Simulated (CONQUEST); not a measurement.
ZrC under changes of volume

One of the cells (13.493 Å³/atom); the others are scaled copies at fixed shape and fractional positions:

```xyz
4
Lattice="3.3668 0.0000 0.0000 0.0000 3.3668 0.0000 0.0000 0.0000 4.7613" Properties=species:S:1:pos:R:3 pbc="T T T"
Zr    0.0000    0.0000    2.3807
Zr    1.6834    1.6834    0.0000
C     0.0000    0.0000    0.0000
C     1.6834    1.6834    2.3807
```

```yaml
Program: CONQUEST 1.3
Functional: PBE
Potentials_or_basis: PseudoDojo NC PBE, DZP, grid of 32 × 32 × 48 points
k_mesh: 7 × 7 × 5
Occupations: fermi-dirac, width 0.05 eV
Spin: no spin polarisation
```

```tsv
volume (Å³/atom)	energy over the lowest point (meV/atom)	pressure (GPa)
12.434	28.20	13.9
12.699	10.04	8.0
13.228	0.00	-1.6
13.493	6.20	-5.7
13.757	?	?
14.022	36.16	-12.6
```

**Question.** What does the run at 13.757 Å³/atom give?

**Answer.** Energy over the lowest point 18.49 meV/atom; pressure -9.1 GPa.

Worked out: A Birch-Murnaghan fit of order 3 (a polynomial in V^(-2/3)) to the other rows has its minimum at 13.13 Å³/atom with B0 = V·E''(V) = 222 GPa and B' = 5.5. It gives 18.42 meV/atom at 13.757 Å³/atom, against the run's 18.49, and -dE/dV = -9.2 GPa, against -9.1.

Energies are extrapolated to zero smearing.

Caveats: the basis of atomic orbitals isn't converged, which shifts pressures, moduli and gaps; the run breaks the cell's symmetry a little.

Cost: 6 timed runs behind this (PBE equation of state) needed 73 s to 2.6 min of wall time each (median 1.9 min), on one thread of Intel Xeon Platinum 8488C (Sapphire Rapids). Launch command: `Conquest`. The hosts were shared with other jobs.
